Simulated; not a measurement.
Input, command and steps of a relaxation.

```yaml
crystal:
  lattice:
    - [4.5693177647, -2.0436303279, 0.007917313]
    - [4.5693177647, 2.0436303279, 0.007917313]
    - [-1.716033381, 0.0, 5.4514868147]
  atoms:
    - { symbol: Ti, position: [0.0, 0.0, 0.5] }
    - { symbol: Ti, position: [0.3379621972, 0.3379621972, 0.1734419124] }
    - { symbol: Ti, position: [0.6620378028, 0.6620378028, 0.8265580876] }
    - { symbol: Ti, position: [0.3497529777, 0.3497529777, 0.6737203677] }
    - { symbol: Ti, position: [0.6502470223, 0.6502470223, 0.3262796323] }
    - { symbol: O, position: [0.1697762465, 0.1697762465, 0.3407723559] }
    - { symbol: O, position: [0.8302237535, 0.8302237535, 0.6592276441] }
    - { symbol: O, position: [0.1712205529, 0.1712205529, 0.8329140993] }
    - { symbol: O, position: [0.8287794471, 0.8287794471, 0.1670859007] }
    - { symbol: O, position: [0.5, 0.5, 0.0] }
basis:
  ecutwfc: 420
kpoints:
  mp_grid: { grid: [10, 10, 6] }
hamiltonian:
  xc: pbe
scf:
  occupations: { method: gaussian, width: 0.1 }
output:
  forces: true
  stress: true
  eigenvalues: true
relax:
  adjacent_minimum: "off"
  f_tol: 0.01
  max_steps: 30
  cell: { stress_tol: 0.1, fix: [volume] }
```

```bash
dft run input.yaml --threads 2 --pin off --max-ram 5120MiB --backend cpu --events-out ev --progress --plain --runs-dir out
```

Method: DFT PBE, scalar-relativistic, plane waves, PAW.

The volume is held at 0.94 times that of the relaxed cell.

Of 5 frames 4 are shown, positions in Å and forces in eV/Å; the SCF threshold varies from step to step. Steps run on the plane waves of an earlier cell, with a Pulay correction in the pressure. The basis is chosen afresh for the last frame, the zero of the energies, and at times for earlier ones too; energy and pressure step there, also at an unchanged geometry.

```xyz
10
Lattice="4.5693 -2.0436 0.0079 4.5693 2.0436 0.0079 -1.7160 0.0000 5.4515" Properties=species:S:1:pos:R:3:forces:R:3 pbc="T T T" step=1 free_energy_over_end_meV_per_atom=0.73 pressure_GPa=14.27
Ti   -0.8580    0.0000    2.7257    0.0000    0.0000    0.0000
Ti    2.7909    0.0000    0.9509    0.0000    0.0000    0.0480
Ti    4.6317    0.0000    4.5165    0.0000    0.0000   -0.0480
Ti    2.0401    0.0000    3.6783    0.0162    0.0000   -0.0950
Ti    5.3825    0.0000    1.7890   -0.0162    0.0000    0.0950
O     0.9667    0.0000    1.8604   -0.0709    0.0000   -0.1370
O     6.4559    0.0000    3.6069    0.0709    0.0000    0.1370
O     0.1354    0.0000    4.5433   -0.1518    0.0000    0.0801
O     7.2872    0.0000    0.9240    0.1518    0.0000   -0.0801
O     4.5693    0.0000    0.0079    0.0000    0.0000    0.0000
10
Lattice="4.5707 -2.0453 0.0076 4.5707 2.0453 0.0076 -1.7169 0.0000 5.4454" Properties=species:S:1:pos:R:3:forces:R:3 pbc="T T T" step=2 free_energy_over_end_meV_per_atom=0.20 pressure_GPa=13.90
Ti   -0.8584    0.0000    2.7227    0.0000    0.0000    0.0000
Ti    2.7931    0.0000    0.9517   -0.0046    0.0000    0.0116
Ti    4.6314    0.0000    4.5090    0.0046    0.0000   -0.0116
Ti    2.0357    0.0000    3.6718   -0.0123    0.0000   -0.0578
Ti    5.3889    0.0000    1.7889    0.0123    0.0000    0.0578
O     0.9630    0.0000    1.8492   -0.0474    0.0000   -0.0701
O     6.4615    0.0000    3.6115    0.0474    0.0000    0.0701
O     0.1268    0.0000    4.5434   -0.0634    0.0000    0.0315
O     7.2977    0.0000    0.9173    0.0634    0.0000   -0.0315
O     4.5707    0.0000    0.0076    0.0000    0.0000    0.0000
10
Lattice="4.5683 -2.0470 0.0051 4.5683 2.0470 0.0051 -1.7190 0.0000 5.4448" Properties=species:S:1:pos:R:3:forces:R:3 pbc="T T T" step=3 free_energy_over_end_meV_per_atom=0.01 pressure_GPa=13.53
Ti   -0.8595    0.0000    2.7224    0.0000    0.0000    0.0000
Ti    2.7913    0.0000    0.9499   -0.0047    0.0000   -0.0087
Ti    4.6263    0.0000    4.5051    0.0047    0.0000    0.0087
Ti    2.0264    0.0000    3.6658   -0.0160    0.0000   -0.0077
Ti    5.3912    0.0000    1.7892    0.0160    0.0000    0.0077
O     0.9555    0.0000    1.8369   -0.0088    0.0000    0.0028
O     6.4622    0.0000    3.6181    0.0088    0.0000   -0.0028
O     0.1167    0.0000    4.5456    0.0096    0.0000   -0.0028
O     7.3010    0.0000    0.9094   -0.0096    0.0000    0.0028
O     4.5683    0.0000    0.0051    0.0000    0.0000    0.0000
10
Lattice="4.5692 -2.0471 0.0064 4.5692 2.0471 0.0064 -1.7178 0.0000 5.4430" Properties=species:S:1:pos:R:3:forces:R:3 pbc="T T T" step=5 free_energy_over_end_meV_per_atom=0.00 pressure_GPa=13.52
Ti   -0.8589    0.0000    2.7215    0.0000    0.0000    0.0000
Ti    2.7916    0.0000    0.9499    0.0029    0.0000   -0.0070
Ti    4.6289    0.0000    4.5058   -0.0029    0.0000    0.0070
Ti    2.0272    0.0000    3.6648   -0.0040    0.0000    0.0023
Ti    5.3933    0.0000    1.7910    0.0040    0.0000   -0.0023
O     0.9554    0.0000    1.8362   -0.0015    0.0000    0.0020
O     6.4652    0.0000    3.6196    0.0015    0.0000   -0.0020
O     0.1183    0.0000    4.5442    0.0012    0.0000   -0.0013
O     7.3023    0.0000    0.9116   -0.0012    0.0000    0.0013
O     4.5692    0.0000    0.0064    0.0000    0.0000    0.0000
```

The run took 94 s on 2 threads of Intel(R) Xeon(R) Platinum 8488C (Sapphire Rapids), on a shared host, peak memory 0.99 GiB.

Spin polarisation was left out, and a magnetic state may lie lower.